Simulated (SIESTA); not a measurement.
YCrO4:

```
Y Cr O
1.0
    -3.55600    3.55600    3.12550
     3.55600   -3.55600    3.12550
     3.55600    3.55600   -3.12550
Y Cr O
2 2 8
Direct
  0.75000 0.25000 0.50000
  0.00000 0.00000 0.00000
  0.25000 0.75000 0.50000
  0.50000 0.50000 0.00000
  0.66800 0.85000 0.18200
  0.60000 0.91800 0.68200
  0.66800 0.48600 0.81800
  0.23600 0.91800 0.31800
  0.08200 0.76400 0.68200
  0.15000 0.33200 0.81800
  0.08200 0.40000 0.31800
  0.51400 0.33200 0.18200
```

Base run:

* Program: SIESTA 5.4.2
* Functional: LDA
* Potentials or basis: PseudoDojo 0.4 standard (LDA files)
* Basis: DZP (energy shift 0.003 Ry; two zetas on semicore shells)
* Grid cutoff: 800 Ry
* Energy shift: 0.003 Ry
* k mesh: 6 × 6 × 6
* Occupations: fermi-dirac, width 0.05 eV
* Spin: collinear spin, ferromagnetic start
* Starting moments: [0.0, 0.0, 3.0, 3.0, 0.0, 0.0, 0.0, 0.0, 0.0, 0.0, 0.0, 0.0] μB

Its results: band gap on the k mesh none (metal or under the smearing width); pressure -0.7 GPa; net moment 1.87 μB per cell; site moments Y +0.05; Cr +0.83; O +0.01 μB; largest force 1.314 eV/Å.

**Question.** The run is repeated on the same cell with these changes: functional from LDA to PBEsol; potentials or basis from PseudoDojo 0.4 standard (LDA files) to PseudoDojo 0.4 standard (PBEsol files). What comes out?

**Answer.** Band gap on the k mesh none (metal or under the smearing width); pressure 3.8 GPa; net moment 1.97 μB per cell; site moments Y +0.05; Cr +0.90; O +0.01 μB; largest force 1.529 eV/Å.

Caveats: the basis of atomic orbitals isn't converged, which shifts pressures, moduli and gaps; semilocal functionals often make such compounds metallic where correlation or magnetic order opens a gap, which also shifts bond lengths; only a ferromagnetic start was run, and an antiferromagnetic order may lie lower in energy; forces of over 1 eV/Å show positions far from the minimum, so gaps and moduli don't describe the material at rest.

Not every run made on this cell is shown here.

Wall times with 12 atoms in the input: PBEsol band structure, 14 min; LDA band structure, 14 min. They ran on one thread of Arm Neoverse V1. Launch command of the longer: `siesta YCrO4.fdf > YCrO4.out 2>&1`. This isn't a like-for-like benchmark. The hosts were shared, so the times are rough.
